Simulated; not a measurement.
**NaTl: one input, then a changed one**

The cell comes from COD entry 1522845, which wasn't checked; take it as a given geometry. The listed cell was then made from it by scaling, straining or moving an atom.

First run: DFT, PBE, all-electron LAPW, scalar-relativistic.

Command: `dft run input.yaml --threads 1 --pin off --max-ram 3072MiB --backend cpu --events-out ev --progress --plain --runs-dir out` The run took about 150 s on 1 thread of a shared machine.

```yaml
crystal:
  lattice:
    - [0.0, 3.731, 3.731]
    - [3.731, 0.0, 3.731]
    - [3.731, 3.731, 0.0]
  atoms:
    - { symbol: Na, position: [0.75990856, 0.73913778, 0.7607463] }
    - { symbol: Na, position: [0.49402958, 0.49715114, 0.50922962] }
    - { symbol: Tl, position: [0.00540503, -0.00688094, -0.00537486] }
    - { symbol: Tl, position: [0.25190724, 0.26287212, 0.24301786] }
kpoints:
  mp_grid: { grid: [5, 5, 5] }
scf:
  occupations: { method: fermi_dirac, width: 0.05 }
hamiltonian:
  xc: pbe
  pseudopotentials: { kind: all_electron, lapw: { basis_error: 0.001 } }
output:
  forces: true
  stress: true
relax:
  f_tol: 0.01
  max_steps: 80
  cell: {}
```

Result: converged; relaxed volume 28.554 Å³/atom; 29 SCF iterations in all.

No spin–orbit coupling, which matters for the heavy atoms here.

A second input differs as follows:

```diff
@@ -13,4 +13,5 @@
 scf:
   occupations: { method: fermi_dirac, width: 0.05 }
+  max_iter: 80
 hamiltonian:
   xc: pbe
@@ -23,3 +24,6 @@
   max_steps: 80
   cell: {}
+magnetization:
+  spin_polarized: true
+  initial_magnetization: 7
```

Problem. Does the change harm the result?

Solution. Not here: the run converged; energy at zero smearing 0.0 meV/atom from the first run; relaxed volume 28.554 Å³/atom; moment 0.00 μB; 42 SCF iterations in all, so the odd setting did no harm in this case.
